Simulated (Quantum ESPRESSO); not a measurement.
Runs of Quantum ESPRESSO 7.5 on AlRh. It takes space group Pm-3m (No. 221, cubic). Conventional cell: a = 2.977 Å, b = 2.977 Å, c = 2.977 Å, α = 90.00°, β = 90.00°, γ = 90.00°. Around Rh (site symmetry m-3m) lie 8 Al at 2.58 Å. Al (site symmetry m-3m) is surrounded by 8 Rh at 2.58 Å. The cell comes from a database or a generator and needn't be the stable form of this composition.

```tsv
task	level	potentials or basis	form of the LDA correlation	gap on the mesh (eV)	pressure (GPa)	V0 of scaled cells (Å³/atom)	B0 (GPa)
equation of state	PBEsol	GBRV 1.5 PBEsol	-	-	-	13.13	213
single point	PBEsol	GBRV 1.5 PBEsol	-	none	-1.1	-	-
equation of state	LDA	GBRV 1.5 LDA	PZ81	-	-	12.84	(a)
band structure	PBEsol	GBRV 1.5 PBEsol	-	none	-1.1	-	-
```

Alike in all rows: no spin polarisation; cell as given; k mesh 9 × 9 × 9; cutoff (eV) 612; smearing fermi-dirac 0.05 eV.

Task: Fill in the values left out.

Result: (a) 226.

A k mesh can miss the band edges, and the runs leave out spin-orbit coupling on Rh.

A gap of «none» marks a metal or a gap under the smearing width.

Wall time of the runs with 2 atoms in the input: PBEsol single point, 6.3 s; PBEsol band structure, 11 s; LDA equation of state, 38 s; PBEsol equation of state, 39 s. They ran on 2 MPI ranks of Arm Neoverse V1. This isn't a like-for-like benchmark. The hosts were shared, so the times are rough.
